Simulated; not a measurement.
## Collinear states of MnPt3

Method: DFT PBE, scalar-relativistic, plane waves, PAW.

```
Mn Pt
1.0
     3.89700    0.00000    0.00000
     0.00000    3.89700    0.00000
     0.00000    0.00000    3.89700
Mn Pt
1 3
Cartesian
  0.0000 0.0000 0.0000
  0.0000 1.9485 1.9485
  1.9485 0.0000 1.9485
  1.9485 1.9485 0.0000
```

* plane-wave cutoff: 420 eV
* Γ-centred k-mesh: 12×12×12
* occupation rule: Gaussian smearing, 0.1 eV
* list of starting moments (μB, in atom order): 4 0 0 0
* check for lower electronic states after the SCF: off

Each order was relaxed in cell and atoms. A propagation vector, in units of the reciprocal vectors, doubles the cell, which takes an equally dense mesh. Site moments are spin moments in atom-centred spheres that scale with the neighbour distance. The states are those that the runs reached from these starts; a lower one can exist.

Task: Starts tried: no spin; ferromagnetic; antiferromagnetic, doubled cell, propagation vector (0, 1/2, 1/2). Which state comes out lowest, and what are the moments?

Result: The lowest state is ferromagnetic, reached from the start “ferromagnetic”, with site moments (μB) Mn +3.80, Pt +0.15 (×3).

| start | ends | energy above lowest (meV/atom) | site moments (μB) | gap on mesh (eV) | volume (Å³/atom) |
| --- | --- | --- | --- | --- | --- |
| no spin | non-magnetic | 371 | none over 0.05 | metal | 14.49 |
| ferromagnetic | ferromagnetic | 0.00 | Mn +3.80, Pt +0.15 (×3) | metal | 15.14 |
| antiferromagnetic, doubled cell, propagation vector (0, 1/2, 1/2) | antiferromagnetic | 8.37 | Mn +3.79, Mn -3.79 | metal | 15.15 |

Run times: 3 timed runs behind this (PBE cell relaxation; inputs of 4 to 8 atoms) took 57 s to 11 min of wall time each, on one thread of Arm Neoverse V1. Launch command: `dft run input.yaml --threads 1 --pin off --max-ram 2560MiB --backend cpu --events-out ev --progress --plain --runs-dir out`. The hosts were shared with other jobs. The program was a development build.
